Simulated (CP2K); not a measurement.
## CaTiF6 in CP2K: the effect of dispersion

Crystal: CaTiF6.

```
Ca Ti F
1.0
     5.77100    0.00000    0.00000
     2.88550    4.99783    0.00000
     2.88550    1.66594    4.71200
Ca Ti F
1 1 6
Direct
  0.60527 0.56691 0.48924
  0.99599 0.07417 0.92609
  0.20076 0.68265 0.20573
  0.14871 0.25853 0.83804
  0.78981 0.17381 0.21756
  0.83503 0.31322 0.71586
  0.18626 0.68289 0.83472
  0.73817 0.74782 0.27276
```

The cell isn't the ideal one: all atoms moved at random.

Alike in all runs:

* Program: CP2K 2026.2
* Task: single point
* Functional: PBE
* Potentials or basis: POTENTIAL_UZH Ca GTH-PBE-q10, Ti GTH-PBE-q12, F GTH-PBE-q7; DZVP-MOLOPT-PBE-GTH basis
* Density cutoff: 10204 eV
* k mesh: 5 × 5 × 5
* Occupations: fermi-dirac, width 0.05 eV
* Spin: no spin polarisation

```tsv
dispersion	pressure (GPa)	largest force (eV/Å)
none	?	?
D2	53.3	48.78
D3	53.6	48.82
D3(BJ)	53.4	48.83
D4	53.5	48.81
rVV10	53.6	48.87
D3(BJ)+ATM	53.4	48.83
```

What does the run with dispersion none give?

Pressure 54.3 GPa; largest force 48.83 eV/Å.

Caveats: the pressure on the cell as given is tens of GPa; the basis of atomic orbitals isn't converged, which shifts pressures, moduli and gaps; forces of over 1 eV/Å show positions far from the minimum, so gaps and moduli don't describe the material at rest.

Timing: 7 timed runs behind this (inputs of 8 atoms) took 55 to 72 s of wall time each (median 55 s), on 2 MPI ranks of Arm Neoverse V1. Of these: PBE+D3(BJ) single point, 55 s; PBE single point, 55 s; PBE+D2 single point, 55 s; PBE+D4 single point, 55 s; PBE+D3 single point, 55 s. Each time covers all that its run computed. The hosts were shared with other jobs.
